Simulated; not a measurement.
# Debugging a calculation of Hf3Si2

Someone meant to compute Hf3Si2 with PBE, plane waves and PAW and wrote this input.

```yaml
crystal:
  lattice:
    - [3.6988688642, 0.0, 0.0]
    - [0.0, 3.6988688642, 0.0]
    - [0.0, 0.0, 1.9385256479]
  atoms:
    - { symbol: Hf, position: [0.67322933, 0.82677067, 0.5] }
    - { symbol: Hf, position: [0.82677067, 0.32677067, 0.5] }
    - { symbol: Hf, position: [0.32677067, 0.17322933, 0.5] }
    - { symbol: Hf, position: [0.17322933, 0.67322933, 0.5] }
    - { symbol: Hf, position: [0.5, 0.5, 0.0] }
    - { symbol: Hf, position: [0.0, 0.0, 0.0] }
    - { symbol: Si, position: [0.62360275, 0.12360275, 0.0] }
    - { symbol: Si, position: [0.87639725, 0.62360275, 0.0] }
    - { symbol: Si, position: [0.12360275, 0.37639725, 0.0] }
    - { symbol: Si, position: [0.37639725, 0.87639725, 0.0] }
basis:
  ecutwfc: 420
kpoints:
  mp_grid: { grid: [6, 6, 10] }
hamiltonian:
  xc: pbe
scf:
  occupations: { method: gaussian, width: 0.1 }
  max_iter: 77
output:
  forces: true
  stress: true
  eigenvalues: true
```

Command:

```bash
dft run input.yaml --threads 2 --pin off --max-ram 5120MiB --backend cpu --events-out ev --progress --plain --runs-dir out
```

The program printed (HF is the Harris–Foulkes energy, dr2 the density residual in eV):

```text
Pseudopotential: Hf, paw, valence charge 26, recommended cutoff 420 eV (normal)
Pseudopotential: Si, paw, valence charge 4, recommended cutoff 420 eV (normal)
Crystal: 10 atoms, lattice volume = 26.522 Å³
Basis set: ecut = 420 eV, 519 PW (Γ), exchange–correlation on 50×50×30 points (8 copies of the dense FFT grid, shifted against one another)
Bands: 104, of which v1, the nominal top of the filled ones, is band 86 counted from 1 (85 counted from 0)
Symmetry: 16 space group operations
Space group: P4/mbm (ITA 127), of the structure as read, at distance tolerance 3.0e-5 Å
k-points: 60 of 360
Initial density: superposition of atomic densities, corrected by the library's trained network
SCF iter   1: HF=-96045.592683 eV  Δρ=1.79e0  dr2=4.42e2
SCF iter   2: HF=-95917.535658 eV  Δρ=5.01e-1  dr2=3.55e1
SCF iter   3: HF=-95869.085302 eV  Δρ=2.19e-1  dr2=5.61e0
SCF iter   4: HF=-95850.003550 eV  Δρ=1.11e-1  dr2=1.64e0
   ...
automatic band count: iteration 7 solves 100 bands in place of 104: the levels show a gap, and the empty bands left out lie too high to hold charge; the band table lists the bands solved (type scf.n_extra_bands for more)
SCF iter  10: HF=-95847.269280 eV  Δρ=1.09e-4  dr2=1.63e-6
SCF iter  11: HF=-95847.269278 eV  Δρ=1.82e-5  dr2=4.99e-8
SCF iter  12: F=-95847.269278 eV  HF=-95847.269278 eV  Δρ=6.01e-6  dr2=3.98e-9
SCF 1 converged in 12 iterations: F = -95847.269278 eV  dr2 = 3.98e-9
SCF converged after 12 iterations
Free energy (F): -95847.269278 eV
E sigma→0 (E₀):  -95847.266162 eV
Entropy (-TS):   -0.006233 eV (-0.623 meV/atom)
Fermi energy:    121.373099 eV
--- Forces (eV/Å), atoms counted from 1 ---
  atom   1  Hf    -7.34764582     7.34764582     0.00000000
  atom   2  Hf     7.34764582     7.34764582     0.00000000
  atom   3  Hf     7.34764582    -7.34764582     0.00000000
  atom   4  Hf    -7.34764582    -7.34764582     0.00000000
  atom   5  Hf     0.00000000     0.00000000     0.00000000
  atom   6  Hf     0.00000000    -0.00000000     0.00000000
  atom   7  Si     9.32405662     9.32405662     0.00000000
  atom   8  Si    -9.32405662     9.32405662     0.00000000
  atom   9  Si     9.32405662    -9.32405662     0.00000000
  atom  10  Si    -9.32405662    -9.32405662     0.00000000
--- Stress (GPa, compression-positive) ---
    12403.665915       0.000000       0.000000
        0.000000   12403.665915       0.000000
        0.000000       0.000000   11684.424792
  P = ⅓ Tr σ = 12163.9189 GPa (121639.189 kbar)
```

Problem. Which fault does the input hold?
A. Lattice vectors converted from bohr twice
B. A key that the program doesn't know
C. Plain mixing at a large step in a long cell
D. An atom left out of the cell, with fixed occupations
E. A Hubbard U on a species that isn't in the cell

Solution. A. Every length is 0.529 of its true value, so the cell is crushed to 15 % of its volume. The cure is the vectors in angstrom.

The change to the input (which also takes the iteration limit of the reference run):

```diff
 crystal:
   lattice:
-    - [3.6988688642, 0.0, 0.0]
-    - [0.0, 3.6988688642, 0.0]
-    - [0.0, 0.0, 1.9385256479]
+    - [6.98985191, 0.0, 0.0]
+    - [0.0, 6.98985191, 0.0]
+    - [0.0, 0.0, 3.66328402]
 scf:
-  max_iter: 77
```

Result of the mended run: a pressure of 1.99 GPa, no gap. The faulty run's energy lay 103 eV per atom higher.

Time of the mended run: 97 s on 2 threads of Intel(R) Xeon(R) Processor @ 2.50GHz (Skylake/Cascade Lake), with other jobs on the host, peak memory 1.1 GiB.